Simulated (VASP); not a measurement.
The system is ScAg.

```
Ag Sc
1.0
     3.26966    0.00000    0.00000
     0.00000    3.26966    0.00000
     0.00000    0.00000    3.26966
Ag Sc
1 1
Cartesian
  0.0000 0.0000 0.0000
  1.6348 1.6348 1.6348
```

The cell isn't the ideal one: volume scaled by 0.88.

- Program: VASP 6.6.1
- Task: relaxation of cell and atoms
- Functional: BEEF-vdW
- Potentials or basis: VASP PAW PBE potentials, release 64 (Ag, Sc_sv)
- Cutoff: 600 eV
- k mesh: 6 × 6 × 6
- Occupations: gaussian, width 0.05 eV
- Spin: spin-orbit coupling, no magnetisation

At the start: pressure 18.6 GPa; volume 17.48 Å³/atom.

Problem. Where does the relaxation end?

Solution. Over 13 steps the energy falls by 162.8 meV/atom and the volume is 20.73 Å³/atom (+18.6 %); space group Pm-3m (No. 221, to 0.05 Å).

Step by step:
```
step  energy change (eV)  largest force (eV/Å)  pressure (GPa)  volume (Å³)
   1              0.0000                0.0000           18.63        34.96
   2             -0.1112                0.0000           14.30        36.04
   3             -0.2490                0.0000            7.72        38.06
   4             -0.3224                0.0000            1.35        40.75
   5             -0.3003                0.0000           -3.45        43.75
   6             -0.3019                0.0000           -3.35        43.67
   7             -0.3049                0.0000           -3.15        43.52
   8             -0.3090                0.0000           -2.85        43.30
   9             -0.3136                0.0000           -2.45        43.02
  10             -0.3182                0.0000           -1.97        42.69
  11             -0.3220                0.0000           -1.40        42.31
  12             -0.3246                0.0000           -0.75        41.92
  13             -0.3256                0.0000            0.02        41.47
```

Final structure:
```
CELL_PARAMETERS angstrom
3.46123 0.00000 0.00000
0.00000 3.46123 0.00000
0.00000 0.00000 3.46123
ATOMIC_POSITIONS crystal
Ag 0.00000 0.00000 0.00000
Sc 0.50000 0.50000 0.50000
```

Caveat: the PAW data sets were made with another functional, which shifts forces and pressure a little.

The BEEF-vdW cell relaxation with spin-orbit coupling behind this (2 atoms in its input) took 28 min of wall time on one MPI rank of Intel Xeon 6975P-C (Granite Rapids). The host was shared with other jobs.
